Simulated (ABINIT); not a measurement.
Crystal: KI.

```
I K
1.0
     4.29120    0.00000    0.00000
     0.00000    4.29120    0.00000
     0.00000    0.00000    4.29120
I K
1 1
Direct
  0.50000 0.50000 0.50000
  0.00000 0.00000 0.00000
```

Measurements of this composition are mostly on another form, of space group No. 225.

* Program: ABINIT 10.8.3 (patched build)
* Task: single point
* Functional: PBE
* Potentials or basis: JTH PAW PBE v2.0
* Cutoff: 435 eV
* k mesh: 6 × 6 × 6
* Occupations: fermi-dirac, width 0.05 eV
* Spin: no spin polarisation

On this cell: pressure 0.5 GPa; largest force zero by symmetry; band gap on the k mesh 3.33 eV, indirect (least direct gap 3.69 eV).

The same run follows on a disturbed copy (atoms moved at random, drawn with an rms of 0.05 Å):

```
I K
1.0
     4.29120    0.00000    0.00000
     0.00000    4.29120    0.00000
     0.00000    0.00000    4.29120
I K
1 1
Direct
  0.50744 0.48678 0.49268
  0.00179 0.00692 0.00960
```

Problem. What does the disturbed cell give?

Solution. The energy moves by +1.9 meV/atom; pressure 0.5 GPa; largest force 0.068 eV/Å; band gap on the k mesh 3.34 eV, indirect (least direct gap 3.69 eV).

Forces in eV/Å, atoms in the order of the input:
```
I   -0.014  0.052  0.043
K    0.014 -0.052 -0.043
```

Caveats: spin-orbit coupling is left out, which moves the levels of the heavy elements.

A k mesh can miss the band edges.

Of two timed runs behind this (PBE single point; inputs of 2 atoms), the shorter needed 22 s of wall time and the longer 96 s, on one thread of Arm Neoverse N1. Launch command: `abinit run.abi > log 2>&1`. The hosts were shared, so the times are rough.
